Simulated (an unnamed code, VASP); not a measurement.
**Two plane-wave programs on CaF2**

The input POSCAR:

```
CaF2
1.0
    3.7495730000      0.0000000000      0.0000000000
    0.0000000000      3.7495730000      0.0000000000
    0.0000000000      0.0000000000      3.0228940000
Ca F
1 2
Direct
    0.0000000000      0.0000000000      0.5000000000
    0.0000000000      0.5000000000      0.0000000000
    0.5000000000      0.0000000000      0.0000000000
```

The input INCAR.step1:

```
SYSTEM = CaF2
ALGO = Normal
EDIFF = 1E-4
ENCUT = 520
GGA = PE
ISMEAR = 0
LASPH = .True.
LCHARG = .False.
LREAL = .False.
LWAVE = .True.
NBANDS = 19
NELM = 100
PREC = Accurate
SIGMA = 0.01
```

File INCAR.step2:

```
SYSTEM = CaF2
ALGO = Normal
EDIFF = 1E-6
ENCUT = 520
ISIF = 2
ISMEAR = 0
ISTART = 1
LASPH = .True.
LCHARG = .False.
LMIXTAU = .True.
LREAL = .False.
LWAVE = .False.
METAGGA = R2SCAN
NBANDS = 19
NELM = 100
PREC = Accurate
SIGMA = 0.01
```

KPOINTS

```
k-points
0
Gamma
  5 5 6
  0 0 0
```

Input for the unnamed code:

```yaml
crystal:
  lattice:
    - [3.749573, 0.0, 0.0]
    - [0.0, 3.749573, 0.0]
    - [0.0, 0.0, 3.022894]
  atoms:
    - { symbol: Ca, position: [0.0, 0.0, 0.5] }
    - { symbol: F, position: [0.0, 0.5, 0.0] }
    - { symbol: F, position: [0.5, 0.0, 0.0] }
basis:
  ecutwfc: 650.0
kpoints:
  mp_grid:
    grid: [5, 5, 6]
hamiltonian:
  xc: r2scan
scf:
  occupations:
    method: fixed
output:
  write_density: true
  volumetric_format: npy
  elf: true
```

The cell comes from a database or a generator and needn't be the stable form of this composition.

Alike in both runs: task single point; functional r2SCAN; k mesh 5 × 5 × 6; no spin polarisation.

|  | VASP | unnamed code |
| --- | --- | --- |
| version | VASP 6.6.1 | unnamed code |
| potentials or method | VASP PAW PBE potentials, release 64 (Ca_sv, F) | plane waves, PAW |
| plane-wave cutoff (eV) | 520 | 650 |
| occupations | gaussian, width 0.01 eV | fixed |
| valence electrons in the cell | 24 | 24 |

```tsv
	VASP	unnamed code	unnamed code less VASP
gap on the k mesh at the Fermi level (eV)	5.90	5.91	+0.007
```

Caveats: an odd mesh through Γ misses points on the zone boundary, where band edges often lie. r2SCAN opens gaps a little over a GGA but as a rule still falls short of measured ones.
